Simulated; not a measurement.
## Polymorphs of KSn

These are results of DFT PBE, scalar-relativistic, plane waves, PAW, not measurements. All cells share a 420 eV cutoff and Γ-centred k meshes spaced at most 0.3 Å⁻¹ (0.19 for metals, 2π included).

These are static lattice energies at zero pressure. The comparison covers the computed candidates alone. The k mesh leaves about 4 meV/atom of noise in metals. No run is spin-polarised.

```json
{"#": "1", "started from": "database cell", "space group": "I4_1/acd (No. 142)", "atoms": "32", "V (Å³/atom)": "39.3", "ΔE (meV/atom)": "0", "gap on mesh (eV)": "0.74"}
{"#": "2", "started from": "CuPt (L1_1) type", "space group": "R-3m (No. 166)", "atoms": "2", "V (Å³/atom)": "34.6", "ΔE (meV/atom)": "369", "gap on mesh (eV)": "0.00"}
```

The lowest structure: Space group I4_1/acd (No. 142), tetragonal, a = 11.525 Å, c = 18.914 Å. Around K on Wyckoff site e (8 atoms of the primitive cell) lie 8 Sn at 3.80–3.86 Å and 4 K at 3.93–4.07 Å; K on Wyckoff site f (8 atoms of the primitive cell) is coordinated by 6 Sn at 3.73–3.87 Å and 5 K at 3.93–4.07 Å; Sn has 3 Sn at 3.00–3.01 Å. Its energy against the elements is -0.302 eV/atom. Energies over the elements count from the lowest elemental structures computed at the same level, with no empirical corrections.

```
K Sn
1.0
    -5.76265    5.76265    9.45705
     5.76265   -5.76265    9.45705
     5.76265    5.76265   -9.45705
K Sn
16 16
Direct
  0.25969 0.87500 0.88469
  0.62500 0.24031 0.11531
  0.12500 0.50969 0.88469
  0.99031 0.37500 0.11531
  0.49031 0.37500 0.61531
  0.12500 0.00969 0.38469
  0.62500 0.74031 0.61531
  0.75969 0.87500 0.38469
  0.37349 0.37349 0.24697
  0.12349 0.37651 0.50000
  0.87651 0.62349 0.50000
  0.12651 0.12651 0.75303
  0.37651 0.87651 0.25303
  0.62651 0.87349 0.00000
  0.87349 0.62651 0.00000
  0.62349 0.12349 0.74697
  0.50775 0.55733 0.17754
  0.30733 0.62978 0.54957
  0.08021 0.75775 0.45043
  0.74225 0.41979 0.54957
  0.87022 0.19267 0.45043
  0.16979 0.12022 0.17754
  0.94267 0.99225 0.82246
  0.37978 0.33021 0.82246
  0.24224 0.69267 0.32246
  0.44267 0.62022 0.95043
  0.66979 0.49224 0.04957
  0.00775 0.83021 0.95043
  0.87978 0.05733 0.04957
  0.58021 0.12978 0.32246
  0.80733 0.25776 0.67754
  0.37022 0.91979 0.67754
```

The second: Space group R-3m (No. 166), trigonal, a = 3.641 Å, c = 18.096 Å. K is coordinated by 6 K at 3.64 Å and 6 Sn at 3.68 Å; Sn is coordinated by 6 Sn at 3.64 Å and 6 K at 3.68 Å.

(1) At what pressure would number 2, the only denser structure, take over if both were incompressible?

## Answers

(1) ΔE/ΔV is 369 meV/atom over 39.26 − 34.63 Å³/atom, about 13 GPa. This crude estimate ignores compression.

Timing: 7 of the runs behind this took 4.4 s to 3.8 min of wall time each (median 36 s), on 1 to 4 threads of various Arm Neoverse and Intel Xeon processors (where recorded). Launch command of the longest: `dft run input.yaml --threads 4 --pin off --max-ram 10240MiB --backend cpu --events-out ev --progress --plain --runs-dir out`. Some hosts were shared, and the program was a development build.
